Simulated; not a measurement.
Method: DFT PBE, scalar-relativistic, plane waves, PAW. All cells share a 420 eV cutoff and Γ-centred k meshes spaced at most about 0.3 Å⁻¹ (about 0.25 or finer for metals, 2π included). Spin is collinear in cells that carry moments; the others ran without spin or lost their moments.

All energies are static (0 K, no zero-point motion).

Question: Order these relaxed structures of MoBr3 by energy, lowest first, with the energy over the lowest of them.
A.
(no moments)
```cif
data_structure
_symmetry_space_group_name_H-M 'P6_3/mcm'
_symmetry_Int_Tables_number 193
_cell_length_a 7.2158
_cell_length_b 7.2158
_cell_length_c 6.3594
_cell_angle_alpha 90.000
_cell_angle_beta 90.000
_cell_angle_gamma 120.000
_cell_volume 286.76
loop_
_atom_site_label
_atom_site_type_symbol
_atom_site_symmetry_multiplicity
_atom_site_Wyckoff_symbol
_atom_site_fract_x
_atom_site_fract_y
_atom_site_fract_z
_atom_site_occupancy
Mo1 Mo 2 b 0.00000 0.00000 0.00000 1
Br1 Br 6 g 0.72198 0.00000 0.75000 1
```

B.
(opposed moments near 1.8 μB)
```cif
data_structure
_symmetry_space_group_name_H-M 'P6_3/mcm'
_symmetry_Int_Tables_number 193
_cell_length_a 7.5471
_cell_length_b 7.5471
_cell_length_c 6.1611
_cell_angle_alpha 90.000
_cell_angle_beta 90.000
_cell_angle_gamma 120.000
_cell_volume 303.91
loop_
_atom_site_label
_atom_site_type_symbol
_atom_site_symmetry_multiplicity
_atom_site_Wyckoff_symbol
_atom_site_fract_x
_atom_site_fract_y
_atom_site_fract_z
_atom_site_occupancy
Mo1 Mo 2 b 0.00000 0.00000 0.00000 1
Br1 Br 6 g 0.72301 0.00000 0.75000 1
```

Answer: B (0 meV/atom), A (165 meV/atom). Forms: B P6_3/mcm; A P6_3/mcm. Counting Br atoms around Mo (those within 1.25 times the shortest such distance or 1.15 times the sum of covalent radii): B has Mo 6; A has Mo 6. Both come from invented guesses. The lowest form computed is the arrangement of B in a distorted form (Pmmn), 8 meV/atom below it.

No dispersion correction is applied, so the spacing and binding between layers, chains or molecules are poorly described (P6_3/mcm at 38.0 Å³/atom, P6_3/mcm at 35.8 Å³/atom), and this can change margins and order among such cells. Another magnetic order may lie lower. Cells relaxed within their symmetry can be saddle points. Some structure types and database cells were kept out of the candidates from the start, so a known form may be missing.
